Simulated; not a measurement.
SnBr2: zone-centre modes

Theory: DFT PBEsol, scalar-relativistic, plane waves, PAW. Cutoff 420 eV, Γ-centred 4×4×6 k-points, Gaussian smearing of 0.05 eV. No spin polarisation.

The undisturbed cell (relaxed at this level; it needn't be the usual structure):

```
CELL_PARAMETERS angstrom
6.99157 0.00000 0.00000
0.00000 6.99157 0.00000
0.00000 0.00000 4.34924
ATOMIC_POSITIONS crystal
Sn 0.00000 0.00000 0.00000
Sn 0.50000 0.50000 0.50000
Br 0.29755 0.29755 0.00000
Br 0.70245 0.70245 0.00000
Br 0.79755 0.20245 0.50000
Br 0.20245 0.79755 0.50000
```

Harmonic modes by finite displacements of 0.02 Å, without the LO–TO term.

**Question.** At this geometry, is the structure stable against these modes?

**Answer.** No: 1 mode is unstable, the strongest at 12i cm⁻¹.

**Question.** List the wavenumbers in cm⁻¹.

**Answer.** 12i, 0, 0, 0, 28, 28, 29, 48, 52, 66, 66, 75, 93, 93, 125, 125, 126, 146.

Cost: 1 run of about 1.2 core-minutes, on Arm Neoverse V2 (shared hosts).